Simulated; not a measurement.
TePd, DFT, PBEsol, all-electron PAW with datasets made for the crystal, scalar-relativistic, run on 1 thread of Arm Neoverse V2 on a shared host.

The geometry is COD entry 9008909, unchecked; take it as a test cell. The listed cell was then made from it by scaling, straining or moving an atom.

Command: `dft run input.yaml --threads 1 --pin off --max-ram 4096MiB --backend cpu --events-out ev --progress --plain --runs-dir out`

```yaml
crystal:
  lattice:
    - [4.1520982337, 0.0, 0.0]
    - [-2.0760491169, 3.5958225494, 0.0]
    - [0.0, 0.0, 5.615181]
  atoms:
    - { symbol: Te, position: [0.3333333333, 0.6666666667, 0.25] }
    - { symbol: Te, position: [0.6666666667, 0.3333333333, 0.75] }
    - { symbol: Pd, position: [0.0, 0.0, 0.0] }
    - { symbol: Pd, position: [0.0, 0.0, 0.5] }
kpoints:
  mp_grid: { grid: [11, 11, 7] }
scf:
  occupations: { method: fermi_dirac, width: 0.03 }
hamiltonian:
  xc: pbesol
  pseudopotentials: { kind: all_electron, datasets: crystal }
output:
  forces: true
  stress: true
  eigenvalues: true
  efg: { contact_densities: true }
```

Q: How large is the problem that the program sets up?

A: 64 irreducible k-points, 795 plane waves at Γ, 21 bands.

Q: Estimate the wall time and the peak memory.

A: 19 s of wall time for 10 SCF iterations, with a peak of 0.7 GiB. Times on shared machines scatter by tens of per cent.

Q: And the same cell and mesh by PAW (frozen-core files), asked for forces, stress, eigenvalues, efg, write_density, write_potential, elf, on the same hardware?

A: 16 s, peak memory 0.5 GiB.
